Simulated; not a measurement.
Geometry optimisation: input, command and trajectory.

```yaml
crystal:
  lattice:
    - [15.1413225593, 0.0, 0.0]
    - [0.0, 3.5400927251, 0.0]
    - [0.0, 0.0, 6.4099846107]
  atoms:
    - { symbol: Na, position: [0.08756203, 0.25, 0.6365854922] }
    - { symbol: Na, position: [0.91243797, 0.75, 0.3634145078] }
    - { symbol: Na, position: [0.41243797, 0.75, 0.1365854922] }
    - { symbol: Na, position: [0.58756203, 0.25, 0.8634145078] }
    - { symbol: C, position: [0.2187904459, 0.0663750047, 0.1018086345] }
    - { symbol: C, position: [0.9174532976, 0.75, 0.8451988474] }
    - { symbol: C, position: [0.4174532976, 0.75, 0.6548011526] }
    - { symbol: C, position: [0.5825467024, 0.25, 0.3451988474] }
    - { symbol: C, position: [0.0966140227, 0.4548963038, 0.1088962072] }
    - { symbol: C, position: [0.7724921945, 0.75, 0.9553323836] }
    - { symbol: C, position: [0.2724921945, 0.75, 0.5446676164] }
    - { symbol: C, position: [0.7275078055, 0.25, 0.4553323836] }
    - { symbol: "N", position: [0.2611865505, -0.21297978, 0.1109917843] }
    - { symbol: "N", position: [0.978391971, 0.75, 0.7303258171] }
    - { symbol: "N", position: [0.478391971, 0.75, 0.7696741829] }
    - { symbol: "N", position: [0.521608029, 0.25, 0.2303258171] }
    - { symbol: "N", position: [0.1807094932, 0.392368815, 0.0875129419] }
    - { symbol: "N", position: [0.857192617, 0.75, 0.9881953577] }
    - { symbol: "N", position: [0.357192617, 0.75, 0.5118046423] }
    - { symbol: "N", position: [0.642807383, 0.25, 0.4881953577] }
    - { symbol: "N", position: [0.0223561638, 0.5493396565, 0.1246179379] }
    - { symbol: "N", position: [0.6948132438, 0.75, 0.9471200883] }
    - { symbol: "N", position: [0.1948132438, 0.75, 0.5528799117] }
    - { symbol: "N", position: [0.8051867562, 0.25, 0.4471200883] }
basis:
  ecutwfc: 420
kpoints:
  mp_grid: { grid: [2, 6, 4] }
hamiltonian:
  xc: pbe
  dispersion: d3bj
scf:
  occupations: { method: gaussian, width: 0.02 }
output:
  forces: true
  stress: true
  eigenvalues: true
relax:
  adjacent_minimum: "off"
  f_tol: 0.04
  max_steps: 70
  cell: { stress_tol: 0.2 }
```

```bash
dft run input.yaml --threads 4 --pin off --max-ram 9216MiB --backend cpu --events-out ev --progress --plain --runs-dir out
```

Computed with an electronic-structure code, DFT PBE+D3(BJ), scalar-relativistic, plane waves, PAW.

Of 13 frames 8 are shown, positions in Å and forces in eV/Å; the SCF threshold varies from step to step. Steps run on the plane waves of an earlier cell, with a Pulay correction in the pressure. The basis is chosen afresh for the last frame, the zero of the energies, and can be on the way; energy and pressure step there, also at an unchanged geometry.

```xyz
24
Lattice="15.1413 0.0000 0.0000 0.0000 3.5401 0.0000 0.0000 0.0000 6.4100" Properties=species:S:1:pos:R:3:forces:R:3 pbc="T T T" step=1 free_energy_over_end_meV_per_atom=140.62 pressure_GPa=2.25
Na    1.3258    0.8850    4.0805    0.1500    0.0110    0.1220
Na   13.8155    2.6551    2.3295   -0.1390    0.0350   -0.1660
Na    6.2449    2.6551    0.8755    0.1140   -0.0560    0.1080
Na    8.8965    0.8850    5.5345    0.0800    0.0000   -0.0040
C     3.3128    0.2350    0.6526    0.4360    1.2470   -0.1220
C    13.8915    2.6551    5.4177   -0.0780    0.0600   -0.0550
C     6.3208    2.6551    4.1973   -0.4110   -0.0010   -0.2240
C     8.8205    0.8850    2.2127    0.0660    0.0010    0.0570
C     1.4629    1.6104    0.6980    1.3190   -1.0460    0.0670
C    11.6966    2.6551    6.1237    0.2660    0.0370   -0.0600
C     4.1259    2.6551    3.4913   -0.4550   -0.0130    0.0600
C    11.0154    0.8850    2.9187    0.1090   -0.0010    0.0010
N     3.9547   -0.7540    0.7115    2.8540    2.8040   -0.1330
N    14.8141    2.6551    4.6814   -0.2250    0.1820   -0.8120
N     7.2435    2.6551    4.9336    0.1540   -0.0010    0.2370
N     7.8978    0.8850    1.4764   -0.1540    0.0010   -0.0450
N     2.7362    1.3890    0.5610   -3.4670   -3.5620   -0.4720
N    12.9790    2.6551    6.3343   -0.3480    0.0880   -0.2300
N     5.4084    2.6551    3.2807    0.3310   -0.0120    0.2080
N     9.7330    0.8850    3.1293   -0.0740    0.0000   -0.0880
N     0.3385    1.9447    0.7988   -0.4750    0.2370    1.2310
N    10.5204    2.6551    6.0710   -0.1800   -0.0090    0.0130
N     2.9497    2.6551    3.5440    0.1030    0.0030    0.3460
N    12.1916    0.8850    2.8660    0.0230   -0.0030   -0.0390
24
Lattice="15.2246 0.0266 0.1561 0.0062 3.6770 -0.0070 0.0661 -0.0127 6.4077" Properties=species:S:1:pos:R:3:forces:R:3 pbc="T T T" step=3 free_energy_over_end_meV_per_atom=54.57 pressure_GPa=-0.73
Na    1.4099    0.9382    4.1298    0.0230    0.0350   -0.0370
Na   13.8209    2.8116    2.4490   -0.0260    0.0770   -0.1300
Na    6.4263    2.7769    1.0060    0.0720   -0.0980    0.0930
Na    9.0137    0.9224    5.6136   -0.0140    0.0020   -0.0240
C     3.4297    0.3116    0.5409    0.6780   -0.2720    0.0880
C    13.9958    2.8115    5.4763    0.1150    0.0290   -0.0900
C     6.3844    2.7538    4.3058    0.0730   -0.0010    0.2020
C     8.8996    0.9308    2.2985    0.0310    0.0090    0.0250
C     1.4262    1.4799    0.8027   -0.5600    0.3360    0.4490
C    11.8060    2.7850    6.1958   -0.0980    0.0010   -0.0370
C     4.1807    2.7580    3.6085    0.1290    0.0110   -0.0100
C    11.1010    0.9421    3.0078   -0.0560    0.0100   -0.0160
N     4.2270   -0.5588    0.6167    0.2630    1.4130   -0.1770
N    14.8988    2.8210    4.7103   -0.1530    0.0490    0.0800
N     7.3198    2.7597    5.0347   -0.0840   -0.0080   -0.0880
N     7.9697    0.9326    1.5691    0.0120    0.0050    0.0140
N     2.6466    1.3253    0.3868   -1.7520   -0.9640   -0.1930
N    13.0871    2.8098    6.3988   -0.0090    0.0510   -0.1470
N     5.4691    2.7469    3.3956   -0.0730   -0.0260    0.1030
N     9.8158    0.9282    3.2104    0.0020   -0.0060   -0.0520
N     0.3235    1.8182    1.1328    1.4810   -0.6860   -0.0950
N    10.6264    2.7620    6.1513    0.0400   -0.0020   -0.0060
N     3.0072    2.7683    3.6765   -0.0590    0.0220    0.0600
N    12.2776    0.9555    2.9639   -0.0360    0.0140   -0.0120
24
Lattice="15.2609 0.0020 0.1890 0.0005 3.6474 -0.0045 0.0800 -0.0081 6.3992" Properties=species:S:1:pos:R:3:forces:R:3 pbc="T T T" step=4 free_energy_over_end_meV_per_atom=35.86 pressure_GPa=-0.56
Na    1.4262    0.9596    4.1028    0.0180    0.0310   -0.0360
Na   13.8508    2.7978    2.4702    0.0050    0.0970   -0.1190
Na    6.4768    2.7345    1.0552    0.0070   -0.1140    0.0770
Na    9.0433    0.9015    5.6216   -0.0320    0.0020   -0.0080
C     3.4477    0.3224    0.4713    0.0470    0.2220    0.0500
C    14.0338    2.7956    5.4930   -0.1010    0.0310    0.0100
C     6.4001    2.7147    4.3484   -0.0940    0.0090    0.0210
C     8.9311    0.9091    2.3185    0.0030    0.0080    0.0020
C     1.3907    1.3734    0.8551    0.7520    0.0730   -0.1960
C    11.8388    2.7599    6.2022    0.0200   -0.0100   -0.0040
C     4.2022    2.7404    3.6273   -0.0360    0.0220    0.0230
C    11.1295    0.9281    3.0266    0.0000    0.0150   -0.0110
N     4.3268   -0.4598    0.5752   -0.1750    1.0410   -0.1930
N    14.9347    2.8042    4.7295    0.1230    0.0340    0.0010
N     7.3336    2.7230    5.0749    0.1490   -0.0180    0.0460
N     8.0014    0.9095    1.5902    0.0010    0.0030   -0.0080
N     2.5417    1.2426    0.2558   -0.7920   -1.1210    0.1130
N    13.1191    2.7981    6.4079   -0.0030    0.0290   -0.0220
N     5.4912    2.7038    3.4326   -0.0270   -0.0320    0.0490
N     9.8459    0.9072    3.2284    0.0050   -0.0070    0.0240
N     0.3374    1.6841    1.2957    0.1420   -0.3640    0.2300
N    10.6606    2.7260    6.1578   -0.0550    0.0010   -0.0190
N     3.0276    2.7725    3.6810    0.0600    0.0290   -0.0250
N    12.3055    0.9480    2.9838   -0.0200    0.0200   -0.0060
24
Lattice="15.2218 -0.1434 0.1019 -0.0335 3.5670 0.0093 0.0432 0.0168 6.3636" Properties=species:S:1:pos:R:3:forces:R:3 pbc="T T T" step=6 free_energy_over_end_meV_per_atom=13.74 pressure_GPa=-0.03
Na    1.3952    1.0586    4.0410   -0.0370    0.0190   -0.0210
Na   13.8691    2.7546    2.3653    0.0890    0.0720   -0.0740
Na    6.3867    2.5158    1.0411   -0.0460   -0.1100    0.0110
Na    8.9834    0.7925    5.5549    0.0060   -0.0130    0.0160
C     3.3587    0.2984    0.3323   -0.5510    0.4980   -0.1890
C    13.9704    2.7015    5.4184    0.0020    0.0120   -0.0810
C     6.3452    2.5723    4.3192   -0.1930    0.0240   -0.1850
C     8.8969    0.7759    2.2739   -0.0810    0.0040   -0.0720
C     1.2971    1.1195    0.9236    0.2400    0.2370   -0.4010
C    11.7680    2.6355    6.1200    0.0670   -0.0050    0.0260
C     4.1570    2.7196    3.5637   -0.2010    0.0430    0.0580
C    11.1018    0.8594    2.9524   -0.2250    0.0110    0.0380
N     4.3440   -0.3258    0.4221    0.4520    0.1550   -0.0090
N    14.8917    2.7110    4.6796    0.0130    0.0060    0.0580
N     7.2806    2.5508    5.0401    0.1100   -0.0260    0.0760
N     7.9577    0.7552    1.5570    0.0400   -0.0090    0.0390
N     2.2922    1.0249    0.0901   -0.1610   -0.6490    0.3680
N    13.0478    2.7040    6.3237   -0.0210    0.0110    0.0290
N     5.4412    2.5815    3.3949    0.0420   -0.0390    0.0810
N     9.8202    0.7922    3.1724    0.1150   -0.0030    0.0300
N     0.3214    1.3483    1.5493   -0.0190   -0.2890    0.2810
N    10.5917    2.5795    6.0822   -0.0470    0.0030   -0.0120
N     2.9854    2.8378    3.5868    0.2620    0.0190   -0.0580
N    12.2734    0.9207    2.8945    0.1460    0.0280   -0.0080
24
Lattice="15.1469 -0.1973 0.0055 -0.0461 3.5278 0.0082 0.0023 0.0148 6.4030" Properties=species:S:1:pos:R:3:forces:R:3 pbc="T T T" step=8 free_energy_over_end_meV_per_atom=5.09 pressure_GPa=0.77
Na    1.3173    1.0953    4.0385    0.0350    0.0230    0.0180
Na   13.8455    2.7014    2.2844   -0.0650   -0.0570    0.0200
Na    6.2665    2.3668    0.9649   -0.0470   -0.1190   -0.0150
Na    8.8946    0.6869    5.5517    0.0060   -0.0080   -0.0070
C     3.3507    0.4751    0.2682   -0.5170    0.2750   -0.1860
C    13.8617    2.6299    5.3891    0.0390   -0.0130   -0.0040
C     6.2671    2.4533    4.2749    0.0370    0.0000   -0.0590
C     8.8345    0.6860    2.2428   -0.0220   -0.0080   -0.0010
C     1.2650    1.0344    0.9559   -0.1480    0.0570   -0.0070
C    11.6665    2.5417    6.1114    0.0900    0.0110    0.0220
C     4.0930    2.7061    3.5191   -0.1060    0.0330    0.0010
C    11.0372    0.8174    2.9136   -0.0990    0.0070    0.0270
N     4.4238    0.0271    0.3108    1.1970   -0.2270    0.1090
N    14.7933    2.6392    4.6639   -0.0280    0.0120   -0.0250
N     7.2028    2.4095    4.9948   -0.0210   -0.0100    0.0480
N     7.8962    0.6472    1.5263   -0.0080   -0.0160   -0.0090
N     2.1800    0.9934    0.0679    0.3240   -0.0020   -0.6000
N    12.9475    2.6303    6.3026   -0.0120    0.0070    0.0030
N     5.3609    2.4684    3.3547   -0.0160   -0.0250   -0.0190
N     9.7601    0.7156    3.1422    0.0190   -0.0020   -0.0070
N     0.3412    1.1345    1.6709   -0.7650    0.0910    0.7000
N    10.4920    2.4720    6.0832   -0.0730   -0.0200   -0.0130
N     2.9328    2.9049    3.5240    0.0700   -0.0200    0.0180
N    12.2075    0.9073    2.8441    0.1110    0.0090   -0.0160
24
Lattice="15.1048 -0.1785 -0.0169 -0.0417 3.5352 -0.0008 -0.0072 -0.0015 6.4162" Properties=species:S:1:pos:R:3:forces:R:3 pbc="T T T" step=10 free_energy_over_end_meV_per_atom=0.49 pressure_GPa=0.11
Na    1.3185    1.1027    4.0594    0.0030    0.0000    0.0180
Na   13.7759    2.6619    2.2975   -0.0490   -0.0250    0.0000
Na    6.1874    2.3098    0.8905   -0.0190   -0.0370    0.0050
Na    8.8518    0.6495    5.5490    0.0180   -0.0080   -0.0130
C     3.4092    0.6881    0.2782   -0.0920    0.0440   -0.0770
C    13.8240    2.6344    5.3890   -0.0050   -0.0100    0.0670
C     6.2507    2.4243    4.2230    0.0260   -0.0190   -0.0540
C     8.7854    0.6397    2.2203    0.0190   -0.0110    0.0300
C     1.2509    1.0356    0.9675   -0.0380   -0.0400    0.0620
C    11.6325    2.5188    6.1126   -0.0230    0.0090    0.0050
C     4.0768    2.7006    3.4942   -0.0620    0.0260   -0.0280
C    10.9807    0.7888    2.9108   -0.0400    0.0030    0.0050
N     4.5477    0.4029    0.3304    0.2510    0.0340    0.0360
N    14.7543    2.6585    4.6627    0.0030    0.0140   -0.0550
N     7.1832    2.3784    4.9458   -0.0220    0.0050    0.0490
N     7.8569    0.5914    1.4927   -0.0170   -0.0050   -0.0200
N     2.1736    1.0325    0.0688    0.1510    0.0010   -0.1830
N    12.9128    2.6189    6.3062    0.0260    0.0010   -0.0180
N     5.3350    2.4331    3.3106   -0.0060    0.0000    0.0000
N     9.7039    0.6786    3.1298   -0.0090    0.0000   -0.0180
N     0.3294    1.0688    1.7009   -0.2170    0.0630    0.1750
N    10.4583    2.4380    6.0790    0.0040   -0.0210   -0.0110
N     2.9202    2.9218    3.5156    0.0420   -0.0230    0.0310
N    12.1519    0.8850    2.8474    0.0570    0.0010   -0.0050
24
Lattice="15.1954 -0.0832 -0.0075 -0.0194 3.5018 -0.0017 -0.0032 -0.0030 6.4113" Properties=species:S:1:pos:R:3:forces:R:3 pbc="T T T" step=11 free_energy_over_end_meV_per_atom=0.04 pressure_GPa=0.05
Na    1.3421    1.0603    4.0728   -0.0250   -0.0050    0.0020
Na   13.8375    2.7022    2.3169    0.0240    0.0000   -0.0010
Na    6.2323    2.3851    0.8763    0.0220    0.0030    0.0020
Na    8.9333    0.6810    5.5400   -0.0260    0.0010   -0.0040
C     3.4362    0.7648    0.2826    0.0610    0.0020   -0.0180
C    13.9241    2.6800    5.4032    0.0500   -0.0060   -0.0550
C     6.3187    2.4610    4.2022    0.0550    0.0090    0.0500
C     8.8451    0.6950    2.2152   -0.0440    0.0050   -0.0580
C     1.2565    0.9981    0.9847   -0.0620   -0.0120    0.0630
C    11.7374    2.5353    6.1155   -0.0410   -0.0010    0.0150
C     4.1390    2.6799    3.4908   -0.0540   -0.0010   -0.0170
C    11.0340    0.8509    2.9141    0.0470    0.0000    0.0140
N     4.6011    0.6046    0.3392   -0.0030    0.0030    0.0060
N    14.8407    2.7199    4.6603    0.0180    0.0000    0.0250
N     7.2359    2.4093    4.9437    0.0190   -0.0050   -0.0220
N     7.9266    0.6466    1.4749   -0.0150    0.0020    0.0260
N     2.1686    0.9560    0.0694    0.0100    0.0100   -0.0140
N    13.0156    2.6474    6.3222   -0.0320    0.0040    0.0170
N     5.4090    2.4980    3.2844   -0.0180   -0.0090   -0.0160
N     9.7574    0.7377    3.1302    0.0210   -0.0050    0.0150
N     0.3387    1.0541    1.7252   -0.0150    0.0040   -0.0260
N    10.5649    2.4404    6.0670    0.0140   -0.0110   -0.0060
N     2.9726    2.8316    3.5401    0.0080    0.0060    0.0060
N    12.2059    0.9480    2.8549   -0.0150    0.0060   -0.0050
24
Lattice="15.1138 -0.0570 -0.0001 -0.0133 3.5320 0.0017 -0.0001 0.0031 6.4163" Properties=species:S:1:pos:R:3:forces:R:3 pbc="T T T" step=13 free_energy_over_end_meV_per_atom=0.00 pressure_GPa=-0.03
Na    1.3260    1.0828    4.0827   -0.0050   -0.0020    0.0040
Na   13.7790    2.7780    2.3291    0.0050   -0.0010   -0.0010
Na    6.2173    2.4170    0.8816    0.0050    0.0030    0.0020
Na    8.8776    0.6773    5.5423   -0.0040    0.0000   -0.0020
C     3.4342    0.7925    0.2854   -0.0080    0.0030   -0.0010
C    13.8544    2.7447    5.4214    0.0010    0.0010   -0.0040
C     6.2909    2.4804    4.2059    0.0010   -0.0020    0.0030
C     8.8036    0.7051    2.2187   -0.0020    0.0000   -0.0040
C     1.2518    1.0268    0.9911    0.0010   -0.0010    0.0010
C    11.6670    2.5668    6.1303    0.0060    0.0010    0.0010
C     4.1091    2.7075    3.4954    0.0090   -0.0020   -0.0010
C    10.9909    0.8897    2.9236   -0.0050   -0.0030    0.0020
N     4.5982    0.6246    0.3388    0.0040    0.0000   -0.0010
N    14.7770    2.7829    4.6858    0.0030    0.0000   -0.0020
N     7.2130    2.4328    4.9415    0.0060    0.0000    0.0020
N     7.8811    0.6600    1.4834   -0.0060   -0.0010   -0.0040
N     2.1670    0.9939    0.0779    0.0070    0.0010    0.0010
N    12.9407    2.7230    6.3363   -0.0050    0.0010    0.0010
N     5.3769    2.5064    3.2914   -0.0080   -0.0010   -0.0010
N     9.7174    0.7360    3.1331    0.0070   -0.0010   -0.0010
N     0.3289    1.0794    1.7253   -0.0050    0.0010    0.0040
N    10.4981    2.4368    6.0796   -0.0040   -0.0050    0.0000
N     2.9448    2.8743    3.5453   -0.0040    0.0020   -0.0010
N    12.1598    1.0184    2.8688    0.0030    0.0050    0.0010
```

It took 7.4 min on 4 threads of Arm Neoverse V1, with other jobs on the host, peak memory 1.3 GiB.